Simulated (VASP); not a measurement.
# TlBr: on-the-fly training of a machine-learned force field

TlBr, Pm-3m (no. 221), 16 atoms in the cell. PBE, machine-learned force field (on-the-fly training); PAW potentials Tl, Br (PBE set).

Atoms in the training cell: 16; Temperature the field is meant for (K): 300; Ensemble of the training: NVT, Langevin, temperature ramp.

## Input

INCAR:
```
PREC     = Normal         # precision mode
ENCUT    = 280            # plane-wave cutoff, eV
EDIFF    = 1E-6           # SCF threshold, eV
ISMEAR   = 0              # smearing method
SIGMA    = 0.05           # smearing width, eV
ALGO     = Normal         # electronic algorithm
LREAL    = Auto         
LASPH    = True           # aspherical terms in the spheres
NELM     = 80             # most SCF steps
NELMIN   = 4            
LWAVE    = False          # write WAVECAR
LCHARG   = False          # write CHGCAR
GGA      = PE             # functional
KPAR     = 4            
IBRION   = 0              # ionic algorithm
NSW      = 3000           # ionic steps
POTIM    = 3              # step
TEBEG    = 150          
TEEND    = 390          
ISYM     = 0            
MDALGO   = 3            
LANGEVIN_GAMMA= 10 10        
ISIF     = 2              # what is computed and relaxed
RANDOM_SEED= 618297 0 0   
ML_LMLFF = True         
ML_MODE  = train        
NWRITE   = 0            
ML_MCONF = 600          
ML_MB    = 1200          
```

KPOINTS:
```
k-points
0
Monkhorst-Pack
  2 2 2
```

POSCAR:
```
TlBr
1.0
    7.960000000000      0.000000000000      0.000000000000
    0.000000000000      7.960000000000      0.000000000000
    0.000000000000      0.000000000000      7.960000000000
Tl Br
8 8
Direct
   -0.006044709236     -0.009982605495     -0.001872072528
    0.003169185212      0.008563164818      0.500826932658
   -0.004165683321      0.494084570186      0.005643812342
    0.012322485248      0.502056046049      0.490703552784
    0.492776895436      0.012060445394      0.001529264627
    0.486943707218     -0.000630875825      0.491231965024
    0.495256622407      0.496321564146     -0.005376733957
    0.504171194500      0.499524477599      0.495557050819
    0.253087722311      0.256255190757      0.237615401723
    0.248064848294      0.242607431990      0.748694809863
    0.240280763215      0.750155957744      0.249714429088
    0.247705996852      0.742101056494      0.747013640725
    0.741773902751      0.239784858697      0.251694364818
    0.741638065795      0.258821327396      0.755401414492
    0.734941080208      0.752051222634      0.241695603310
    0.750249175026      0.750328884366      0.735011835767
```

Commands:
```
cat potpaw_PBE.64/Tl/POTCAR potpaw_PBE.64/Br/POTCAR > POTCAR
# POSCAR: the crystal's sites, moved at random by about 0.06 A along each axis
mpirun -np 4 vasp_std > vasp.out
cp ML_ABN ../ML_AB.train
```

## Result

- MD steps with a DFT calculation: 151
- MD steps: 3000
- Force error on the training data while learning (meV/Å): 4.5
- Energy error on the training data while learning (meV/atom): 0.097
- Last threshold of the force error (eV/Å): 0.0028

Errors on the training data as learning went on:

| MD step | Energy (meV/atom) | Forces (meV/Å) | Stress (kbar) |
|---|---|---|---|
| 1 | 0.401 | 2.1 | 27.98 |
| 25 | 0.015 | 3.2 | 0.02 |
| 54 | 0.027 | 3.5 | 0.02 |
| 90 | 0.041 | 3.5 | 0.04 |
| 293 | 0.028 | 2.8 | 0.05 |
| 583 | 0.054 | 3.2 | 0.06 |
| 791 | 0.055 | 3.3 | 0.06 |
| 937 | 0.062 | 3.5 | 0.08 |
| 999 | 0.057 | 3.6 | 0.08 |
| 1417 | 0.071 | 3.8 | 0.08 |
| 1615 | 0.098 | 3.9 | 0.09 |
| 2421 | 0.098 | 4.2 | 0.09 |
| 2691 | 0.097 | 4.4 | 0.10 |
| 3000 | 0.097 | 4.5 | 0.10 |

DFT calculations in each fifth of the run: 46, 44, 23, 9, 29.

ML_LOGFILE:
```
ML_LOGFILE 0.2.5

* MEMORY INFORMATION ********************

Estimated memory consumption for ML force field generation (MB):

Persistent allocations for force field  :    259.1
|
|-- CMAT for basis  :     49.7
|-- SINV for basis  :     12.5
|-- FMAT for basis  :    167.0
|-- DESC for basis  :      5.8
|-- DESC product matrix  :      6.4

Persistent allocations for ab initio data     :      1.0
|
|-- Ab initio data  :      0.9
|-- Ab initio data (new)  :      0.0

Temporary allocations for sparsification  :     86.8
|
|-- SVD matrices  :     86.7

Other temporary allocations  :     38.1
|
|-- Descriptors  :      6.4
|-- Regression  :     28.6
|-- Prediction  :      3.2

Total memory consumption  :    397.3

********************

* MACHINE LEARNING SETTINGS ********************

General settings
------------------------------------------------------------
Machine learning operation mode in strings (supertag)  :         train (I) ML_MODE
Machine learning operation mode  :             0     ML_ISTART
Machine learning force field type  :        kernel     ML_TYPE
Controls the verbosity of the output at each MD step when machine learning is used  :             1     ML_OUTPUT_MODE
[... 400 lines left out ...]

Program part                                         system clock (sec)       cpu time (sec)
---------------------------------------------------|--------------------|-------------------
Setup (file I/O, parameters,...)                   |              0.220 |              0.189
Descriptor and design matrix                       |              8.265 |              7.395
Sparsification of configurations                   |              0.926 |              0.863
Regression                                         |              1.896 |              1.700
Prediction                                         |             19.223 |             16.772
---------------------------------------------------|--------------------|-------------------
TOTAL                                              |             30.531 |             26.918

********************
```

Limits: These errors are on the data that the field was fitted to, not on fresh structures.

VASP 6.6.1 took 1084 s on 4 cores (Intel Xeon 6975P-C (Granite Rapids)), a shared host.
